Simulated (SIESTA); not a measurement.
# NbRu under changes of volume

One of the cells (15.514 Å³/atom); the others are scaled copies at fixed shape and fractional positions:

```
CELL_PARAMETERS angstrom
3.01987 0.00000 0.00000
0.00000 3.01987 0.00000
0.00000 0.00000 3.40238
ATOMIC_POSITIONS crystal
Ru 0.50000 0.50000 0.50000
Nb 0.00000 0.00000 0.00000
```

| Property | Result |
| --- | --- |
| Program | SIESTA 5.4.2 |
| Functional | PBEsol |
| Potentials or basis | PseudoDojo 0.4 standard (PBEsol files) |
| Basis | DZP (energy shift 0.003 Ry; two zetas on semicore shells) |
| Grid cutoff | 800 Ry |
| Energy shift | 0.003 Ry |
| k mesh | 9 × 9 × 8 |
| Occupations | fermi-dirac, width 0.05 eV |
| Spin | no spin polarisation |

| volume (Å³/atom) | energy over the lowest point (meV/atom) | pressure (GPa) |
| --- | --- | --- |
| 14.297 | 107.45 | 27.9 |
| 14.602 | 61.79 | 20.5 |
| 14.906 | 29.41 | 13.9 |
| 15.514 | 0.00 | 2.2 |
| 15.818 | ? | ? |
| 16.123 | 9.96 | -7.1 |

What does the run at 15.818 Å³/atom give?

Energy over the lowest point 0.56 meV/atom; pressure -2.6 GPa.

Worked out: A Birch-Murnaghan fit of order 3 (a polynomial in V^(-2/3)) to the other rows has its minimum at 15.65 Å³/atom with B0 = V·E''(V) = 255 GPa and B' = 4.2 at fixed shape and positions, which overstates the stiffness. It gives 0.50 meV/atom at 15.818 Å³/atom, against the run's 0.56, and -dE/dV = -2.7 GPa, against -2.6.

Energies are extrapolated to zero smearing.

Caveats: the basis of atomic orbitals isn't converged, which shifts pressures, moduli and gaps.

Timing: 6 timed runs behind this (PBEsol single point; inputs of 2 atoms) took 93 s to 1.7 min of wall time each (median 96 s), on one thread of Arm Neoverse V2. Launch command: `siesta NbRu.fdf > NbRu.out 2>&1`. The hosts were shared, so the times are rough.
